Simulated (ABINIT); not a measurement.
The system is MgSe.

```
CELL_PARAMETERS angstrom
0.00000 2.72550 2.72550
2.72550 0.00000 2.72550
2.72550 2.72550 0.00000
ATOMIC_POSITIONS crystal
Se 0.50000 0.50000 0.50000
Mg 0.00000 0.00000 0.00000
```

Program: ABINIT 10.8.3 (patched build). Alike in all runs: no spin polarisation; cell as given.

Q: Order these runs on this cell by their band gap on the k mesh, lowest first.
A. level PBE0; potentials or basis SG15 NC PBE v1.2; k mesh 6 × 6 × 6; cutoff (eV) 871; smearing fixed; most SCF steps 60
B. level LDA; potentials or basis JTH PAW LDA v2.0; k mesh 8 × 8 × 8; cutoff (eV) 517; smearing fermi-dirac 0.05 eV; fine-grid cutoff 1034.03 eV
C. level TB-mBJ; potentials or basis JTH PAW LDA v2.0; k mesh 8 × 8 × 8; cutoff (eV) 626; smearing fermi-dirac 0.05 eV; fine-grid cutoff 1224.51 eV
D. level r2SCAN; potentials or basis JTH PAW PBE v2.0; k mesh 8 × 8 × 8; cutoff (eV) 626; smearing fermi-dirac 0.05 eV; fine-grid cutoff 1224.51 eV

A: B (1.65 eV), D (2.49 eV), C (2.89 eV), A (3.30 eV).

Caveats: the constant c of TB-mBJ comes from the pseudo density here, which moves gaps by up to 0.3 eV between sets of potentials (some runs).

A k mesh can miss the band edges.

Runs at the PBE level aren't shown here.

Wall time of the runs with 2 atoms in the input: LDA band structure, 32 s on one thread; r2SCAN band structure, 2.5 min on one thread; TB-mBJ band structure, 4.2 min on one thread; PBE0 single point, 21 min on 8 MPI ranks. They ran on Arm Neoverse V2 or Intel Xeon Platinum 8488C (Sapphire Rapids). This isn't a like-for-like benchmark. The hosts were shared with other jobs, which can slow a run.
